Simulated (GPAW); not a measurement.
The system is Ag.

```
CELL_PARAMETERS angstrom
0.00000 2.04275 2.04275
2.04275 0.00000 2.04275
2.04275 2.04275 0.00000
ATOMIC_POSITIONS crystal
Ag 0.00000 0.00000 0.00000
```

- Program: GPAW 26.7.0
- Task: relaxation of cell and atoms
- Functional: PBEsol
- Dispersion: D3(BJ)+ATM
- Potentials or basis: PAW data sets generated in the run's folder for this functional
- Cutoff: 600 eV
- Basis: pw
- k mesh: 11 × 11 × 11
- Occupations: fermi-dirac, width 0.05 eV
- Spin: no spin polarisation

At the start: pressure -6.9 GPa; volume 17.05 Å³/atom.

Problem. How do energy, volume and symmetry change on relaxing?

Solution. Over 4 steps the energy falls by 23.0 meV/atom and the volume is 16.07 Å³/atom (-5.7 %); space group Fm-3m (No. 225, to 0.05 Å).

Step by step:
| step | energy change (eV) | largest force (eV/Å) | pressure (GPa) | volume (Å³) |
| --- | --- | --- | --- | --- |
| 1 | 0.0000 | 0.0000 | -6.93 | 17.05 |
| 2 | -0.0178 | 0.0000 | -3.55 | 16.52 |
| 3 | -0.0231 | 0.0000 | 0.48 | 16.01 |
| 4 | -0.0230 | 0.0000 | -0.03 | 16.07 |

Final structure:
```
CELL_PARAMETERS angstrom
0.00000 2.00289 2.00289
2.00289 0.00000 2.00289
2.00289 2.00289 0.00000
ATOMIC_POSITIONS crystal
Ag 0.00000 0.00000 0.00000
```

Caveat: the real-space grid changes only in steps as the cell moves; pairwise dispersion overbinds metals, which lowers pressure and volume.

Run time: the GPAW run behind this took 42 s (wall time) on one thread of Arm Neoverse V2. The host was shared with other jobs.
